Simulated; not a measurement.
What strain does to CaC2 (Immm)

CaC2 (Immm) from a database structure, relaxed with r2SCAN in a plane-wave code. Space group Immm (No. 71), orthorhombic; conventional cell a = 3.779 Å, b = 4.870 Å, c = 5.330 Å, 16.35 Å³ an atom. Around Ca lie 8 C at 2.62–2.74 Å; around C lie 1 C at 1.25 Å and 4 Ca at 2.62–2.74 Å.

The axes x, y and z are those of this cell:
```xyz
6
Lattice="4.8703 0.0000 0.0000 0.0000 5.3299 0.0000 0.0000 0.0000 3.7792" Properties=species:S:1:pos:R:3 pbc="T T T"
Ca    0.0000    0.0000    0.0000
Ca    2.4351    2.6650    1.8896
C     4.2460    2.6650    0.0000
C     3.0595    0.0000    1.8896
C     1.8108    5.3299    1.8896
C     0.6243    2.6650    0.0000
```

Unstrained: The PBE gap is indirect, 2.376 eV (Γ–Y₀ (0.51 of the way from Γ) to Γ), below the direct gap of 2.687 eV at Γ. With r2SCAN the valence top lies at Γ–Y₀ (0.51 of the way from Γ) and the conduction bottom at Γ, 2.750 eV higher; the smallest vertical gap, at Γ, is 2.977 eV. HSE06 gives a direct gap of 3.784 eV at Γ. Meshes: PBE 6×6×8, r2SCAN 6×6×8, HSE06 4×4×4. Strains are changes of length per length. After each strain the atoms were relaxed again with r2SCAN in this cell and within any symmetry left, so distortions that break it or need a larger cell weren't tested; points keep the names that they have in the unstrained zone. Calculated for a static, non-magnetic cell.

Changes of the least gap in eV (an overlap counts as a negative gap):
```csv
strain,volume change (%),space group,PBE,r2SCAN,HSE06,"energy rise, r2SCAN (meV/atom)"
isotropic -4.84 % on every length,-13.8,Immm,-0.475,-0.492,-0.466,79.4
uniaxial +4.61 % along z,+4.6,Immm,+0.084,+0.091,+0.121,10.9
uniaxial +4.12 % along y,+4.1,Immm,+0.174,+0.178,+0.149,9.4
```

Isotropic -4.84 % on every length. HSE06: the gap goes from 3.784 to 3.319 eV (-0.466 eV). Stress change with r2SCAN, compression positive: xx +15.01, yy +11.01, zz +12.37 GPa.

Uniaxial +4.61 % along z, other directions held. HSE06: the gap goes from 3.784 to 3.905 eV (+0.121 eV). Stress change with r2SCAN, compression positive: xx -1.87, yy -0.80, zz -4.40 GPa.

Uniaxial +4.12 % along y, other directions held. HSE06: the gap goes from 3.784 to 3.934 eV (+0.149 eV). Stress change with r2SCAN, compression positive: xx -0.92, yy -4.12, zz -0.65 GPa.

Where an edge lies off the special points, it is a point of the mesh or the k point where a search put PBE's edge or least direct gap, reused for the other functionals, whose own edges may lie a little apart.

The meshes of the hybrids are coarse, so their gaps aren't converged to the digits shown.

Wall-clock times with 6 atoms in the input: PBE single point (4 runs), 2.7 to 3.4 s each; r2SCAN single point (4 runs), 5.5 to 7.4 s each; HSE06 single point (4 runs), 49 to 66 s each. They ran on 4 threads of Intel Xeon Platinum 8259CL (Skylake/Cascade Lake). Launch command: `dft run input.yaml --threads 4 --pin off --max-ram 4608MiB --backend cpu --events-out ev --progress --plain --runs-dir out`. Each time covers all that its run computed. The hosts were shared, so the times are rough. The program was a development build.
